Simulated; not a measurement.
A relaxation computed with an electronic-structure code, from input to last step.

```yaml
crystal:
  lattice:
    - [4.7961780957, 0.0, 0.0]
    - [-2.3980890479, 4.153612072, 0.0]
    - [0.0, 0.0, 5.3114990851]
  atoms:
    - { symbol: Si, position: [0.5390910643, 0.5390910643, 0.0] }
    - { symbol: Si, position: [0.0, 0.4609089357, 0.6666666667] }
    - { symbol: Si, position: [0.4609089357, 0.0, 0.3333333333] }
    - { symbol: O, position: [0.2822823183, 0.4071450128, 0.7733183542] }
    - { symbol: O, position: [0.5928549872, 0.8751373055, 0.1066516876] }
    - { symbol: O, position: [0.1248626945, 0.7177176817, 0.4399850209] }
    - { symbol: O, position: [0.4071450128, 0.2822823183, 0.2266816458] }
    - { symbol: O, position: [0.7177176817, 0.1248626945, 0.5600149791] }
    - { symbol: O, position: [0.8751373055, 0.5928549872, 0.8933483124] }
basis:
  ecutwfc: 420
kpoints:
  mp_grid: { grid: [6, 6, 4] }
hamiltonian:
  xc: pbe
scf:
  occupations: { method: gaussian, width: 0.02 }
output:
  forces: true
  stress: true
  eigenvalues: true
relax:
  adjacent_minimum: "off"
  f_tol: 0.01
  max_steps: 30
  cell: { stress_tol: 0.1, fix: [volume] }
```

```bash
dft run input.yaml --threads 2 --pin off --max-ram 5120MiB --backend cpu --events-out ev --progress --plain --runs-dir out
```

Method: DFT PBE, scalar-relativistic, plane waves, PAW.

The volume is held at 0.88 times that of the relaxed cell.

Of 6 frames 5 are shown, positions in Å and forces in eV/Å; the SCF threshold varies from step to step. Steps run on the plane waves of an earlier cell, with a Pulay correction in the pressure. The basis is chosen afresh for the last frame, the zero of the energies, and at times for earlier ones too; energy and pressure step there, also at an unchanged geometry.

```xyz
9
Lattice="4.7962 0.0000 0.0000 -2.3981 4.1536 0.0000 0.0000 0.0000 5.3115" Properties=species:S:1:pos:R:3:forces:R:3 pbc="T T T" step=1 free_energy_over_end_meV_per_atom=6.62 pressure_GPa=11.19
Si    1.2928    2.2392    0.0000    0.0060    0.0103    0.0000
Si   -1.1053    1.9144    3.5410    0.0060   -0.0103    0.0000
Si    2.2106    0.0000    1.7705   -0.0119    0.0000    0.0000
O     0.3775    1.6911    4.1075    0.2344   -0.2793   -0.2208
O     0.7448    3.6350    0.5665    0.1247    0.3427   -0.2208
O    -1.1223    2.9811    2.3370   -0.3591   -0.0634   -0.2208
O     1.2758    1.1725    1.2040   -0.3591    0.0634    0.2208
O     3.1429    0.5186    2.9745    0.1247   -0.3427    0.2208
O     2.7756    2.4625    4.7450    0.2344    0.2793    0.2208
9
Lattice="4.7961 0.0000 0.0000 -2.3981 4.1536 0.0000 0.0000 0.0000 5.3116" Properties=species:S:1:pos:R:3:forces:R:3 pbc="T T T" step=2 free_energy_over_end_meV_per_atom=4.00 pressure_GPa=9.93
Si    1.2964    2.2454    0.0000    0.0004    0.0007    0.0000
Si   -1.1017    1.9081    3.5411    0.0004   -0.0007    0.0000
Si    2.2033    0.0000    1.7705   -0.0008    0.0000    0.0000
O     0.3872    1.6873    4.1027    0.1690   -0.2113   -0.1969
O     0.7433    3.6452    0.5616    0.0985    0.2520   -0.1969
O    -1.1304    2.9746    2.3321   -0.2674   -0.0407   -0.1969
O     1.2676    1.1789    1.2089   -0.2674    0.0407    0.1969
O     3.1413    0.5083    2.9794    0.0985   -0.2520    0.1969
O     2.7852    2.4663    4.7500    0.1690    0.2113    0.1969
9
Lattice="4.7863 0.0000 0.0000 -2.3931 4.1450 0.0000 0.0000 0.0000 5.3335" Properties=species:S:1:pos:R:3:forces:R:3 pbc="T T T" step=3 free_energy_over_end_meV_per_atom=1.93 pressure_GPa=5.51
Si    1.3052    2.2607    0.0000   -0.2878   -0.4984    0.0000
Si   -1.0879    1.8843    3.5557   -0.2878    0.4984    0.0000
Si    2.1758    0.0000    1.7778    0.5755    0.0000    0.0000
O     0.4132    1.6691    4.0943    0.3963    0.1006    0.3130
O     0.7410    3.6684    0.5387   -0.2852    0.2929    0.3130
O    -1.1543    2.9526    2.3165   -0.1111   -0.3935    0.3130
O     1.2389    1.1924    1.2392   -0.1111    0.3935   -0.3130
O     3.1342    0.4767    3.0170   -0.2852   -0.2929   -0.3130
O     2.8064    2.4759    4.7948    0.3963   -0.1006   -0.3130
9
Lattice="4.7879 0.0000 0.0000 -2.3939 4.1464 0.0000 0.0000 0.0000 5.3300" Properties=species:S:1:pos:R:3:forces:R:3 pbc="T T T" step=4 free_energy_over_end_meV_per_atom=0.01 pressure_GPa=5.70
Si    1.3008    2.2531    0.0000    0.0048    0.0084    0.0000
Si   -1.0931    1.8933    3.5533    0.0048   -0.0084    0.0000
Si    2.1862    0.0000    1.7767   -0.0097    0.0000    0.0000
O     0.4167    1.6730    4.0952   -0.0029    0.0186   -0.0044
O     0.7367    3.6708    0.5419   -0.0147   -0.0118   -0.0044
O    -1.1534    2.9490    2.3186    0.0176   -0.0068   -0.0044
O     1.2405    1.1974    1.2347    0.0176    0.0068    0.0044
O     3.1306    0.4756    3.0114   -0.0147    0.0118    0.0044
O     2.8106    2.4734    4.7881   -0.0029   -0.0186    0.0044
9
Lattice="4.7884 0.0000 0.0000 -2.3942 4.1469 0.0000 0.0000 0.0000 5.3287" Properties=species:S:1:pos:R:3:forces:R:3 pbc="T T T" step=6 free_energy_over_end_meV_per_atom=0.00 pressure_GPa=5.75
Si    1.3014    2.2541    0.0000   -0.0015   -0.0026    0.0000
Si   -1.0928    1.8928    3.5524   -0.0015    0.0026    0.0000
Si    2.1857    0.0000    1.7762    0.0030    0.0000    0.0000
O     0.4175    1.6754    4.0931    0.0018    0.0004    0.0013
O     0.7346    3.6708    0.5406   -0.0013    0.0014    0.0013
O    -1.1521    2.9477    2.3169   -0.0006   -0.0018    0.0013
O     1.2421    1.1993    1.2356   -0.0006    0.0018   -0.0013
O     3.1288    0.4761    3.0118   -0.0013   -0.0014   -0.0013
O     2.8117    2.4716    4.7880    0.0018   -0.0004   -0.0013
```

It took 35 s on 2 threads of AMD EPYC (Zen 3) (shared host), peak memory 0.4 GiB.